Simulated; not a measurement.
Runs of the program on CuO. The structure is orthorhombic, space group Cccm (No. 66). Conventional cell: a = 3.982 Å, b = 4.307 Å, c = 5.156 Å, α = 90.00°, β = 90.00°, γ = 90.00°. Around Cu (site symmetry 2/m) lie 4 O at 1.95 Å. O (site symmetry 222) is surrounded by 4 Cu at 1.95 Å. Measurements of this composition are mostly on another form, of space group No. 15.

```tsv
level	cutoff (eV)	gap on the mesh (eV)	pressure (GPa)	relaxed volume (Å³/atom)
BLYP	420	none	0.0	11.65
LDA	420	none	0.0	(b)
r2SCAN	500	none	0.0	10.73
RPBE	420	none	0.0	(a)
PBE	420	none	0.0	11.20
PBEsol	420	none	0.0	10.67
revPBE	420	none	0.0	11.49
```

Alike in all rows: task relaxation of cell and atoms; potentials or basis built-in PAW; no spin polarisation; cell relaxed; k mesh 9 × 9 × 5; smearing fermi-dirac 0.05 eV.

Question: Estimate the missing entries.

Answer: (a) 11.61; (b) 10.27.

Caveats: the plane-wave basis is chosen anew once the cell has moved, so the energies of steps on either side of that aren't comparable; the run has no spin polarisation; semilocal functionals often make such compounds metallic where correlation or magnetic order opens a gap, which also shifts bond lengths; the PAW data sets come from PBE, with cores solved anew for the run's functional, which leaves a small shift of forces and pressure (some runs).

A gap of «none» marks a metal or a gap under the smearing width.

Wall-clock times with 4 atoms in the input: BLYP cell relaxation, 1.7 min; LDA cell relaxation, 1.8 min; PBEsol cell relaxation, 1.9 min; revPBE cell relaxation, 1.9 min; r2SCAN cell relaxation, 2 min; RPBE cell relaxation, 2.1 min; PBE cell relaxation, 2.2 min. They ran on 2 threads of Intel Xeon at 2.5 GHz (Skylake/Cascade Lake). Each time covers all that its run computed. The hosts were shared, and the program was a development build.
